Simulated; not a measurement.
Space group Pm-3m (No. 221). a = 4.075 Å, b = 4.075 Å, c = 4.075 Å, α = 90.00°, β = 90.00°, γ = 90.00°
```json
{"atom": "Sc", "site": "1a", "symmetry": "m-3m", "x": "0.0000", "y": "0.0000", "z": "0.0000"}
{"atom": "Ga", "site": "3c", "symmetry": "4/mm.m", "x": "0.0000", "y": "0.5000", "z": "0.5000"}
```

Equation of state of this ScGa3 structure (not necessarily the ground state), with shape and atoms relaxed at each volume where symmetry leaves them free. It has no gap at any of these volumes. These are results of DFT r2SCAN, scalar-relativistic, plane waves, PAW, not measurements.

Settings: cutoff 500 eV, Γ-centred mesh 10×10×10 on the computed 4-atom cell, Gaussian smearing of 0.10 eV; no spin polarisation.

| V (Å³/atom) | E − E(largest V) (meV/atom) | P (GPa) |
| --- | --- | --- |
| 14.892 | 40.10 | 13.73 |
| 15.399 | 3.80 | 9.41 |
| 15.907 | -20.19 | 5.84 |
| 16.415 | -33.75 | 2.72 |
| 16.922 | -37.92 | -0.03 |
| 17.430 | -33.92 | -2.36 |
| 17.938 | -23.11 | -4.33 |
| 18.615 | 0.00 | -6.48 |

Question: Fit a third-order Birch–Murnaghan equation to E(V).

Answer: V0 = 16.92 Å³/atom, B0 = 84 GPa, B0' = 3.9.

Cost: 8 runs of about 5.4 core-minutes in all, on Intel Xeon Processor @ 2.50GHz (Skylake/Cascade Lake) (shared hosts).